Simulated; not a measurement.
**LiTaO₃ — Ta-181 NMR of the central transition**

Cell: a structure deposited in the COD, its atoms then relaxed with PBE in this cell.

```cif
data_LiTaO3
_symmetry_space_group_name_H-M 'R3c:H'
_symmetry_Int_Tables_number 161
_cell_length_a 5.1540
_cell_length_b 5.1540
_cell_length_c 13.7830
_cell_angle_alpha 90.000
_cell_angle_beta 90.000
_cell_angle_gamma 120.000
loop_
_atom_site_label
_atom_site_type_symbol
_atom_site_symmetry_multiplicity
_atom_site_Wyckoff_symbol
_atom_site_fract_x
_atom_site_fract_y
_atom_site_fract_z
Li Li 6 a 0.0000 0.0000 0.7176
Ta Ta 6 a 0.0000 0.0000 0.9996
O O 18 b 0.6773 0.7121 0.5972
```

One atom of each set is listed; the run and its k-mesh use a cell of 10 atoms with edges of 5.47, 5.47, 5.47 Å.

Method: Kohn–Sham DFT, PBE, plane waves and PAW, scalar-relativistic, 420 eV cutoff, Γ-centred 5×5×5 k-points, Fermi–Dirac smearing 0.02 eV.

Ta-181 has I = 7/2 and Q = 3170 mb (Pyykkö 2018); at 28.2 T its Larmor frequency is ν₀ = 145.6 MHz (from the bare nuclear moment; shielding lowers the observed one by a per cent or two). Only the quadrupole interaction is simulated: positions count from each site's isotropic chemical shift, and shift anisotropy, dipolar and J coupling are left out.

Simulated pattern of one Ta site (static powder, Gaussian broadening 500 kHz):

offset (kHz), height and a bar:
```
  -8414.6          2 
  -7830.1         83 #########################
  -7245.6        100 ##############################
  -6661.1         63 ###################
  -6076.6         51 ###############
  -5492.2         44 #############
  -4907.7         40 ############
  -4323.2         38 ###########
  -3738.7         36 ##########
  -3154.2         35 ##########
  -2569.7         33 ##########
  -1985.3         33 ##########
  -1400.8         32 #########
   -816.3         32 #########
   -231.8         31 #########
    352.7         26 #######
    937.1         27 ########
   1521.6         29 ########
   2106.1         31 #########
   2690.6         36 ###########
   3275.1         44 #############
   3859.6         71 #####################
   4444.0         59 #################
   5028.5          1
```

Q: Which |C_Q| and η does the pattern imply?

A: The pattern spans 12093 kHz before broadening and its centre of gravity is at -2322 kHz, which fixes P_Q; the places of the horns and steps fix η. That gives P_Q = 364 MHz, |C_Q| = 364 MHz and η = 0.00. The sign of C_Q can't be read from the pattern.

An axis of threefold or higher order runs through Ta, so V_zz lies along it and η is zero.

With ν_Q/ν₀ up to 0.18, terms beyond second order are no longer negligible.

Without spin–orbit coupling the gradients at and beside Ta can be off by some per cent, at some sites by more. With these PAW files V_zz is typically within 2 to 3 % of all-electron values, but misses above 10 % occur on Ta.

The run behind this (10 atoms in its input) took 14 s of wall time on one thread of AMD EPYC 9R45 (Zen 5). Command: `dft run input.yaml --threads 1 --pin off --max-ram 3072MiB --backend cpu --events-out ev --progress --plain --runs-dir out`. The host was shared, so the time is rough. The program was a development build.
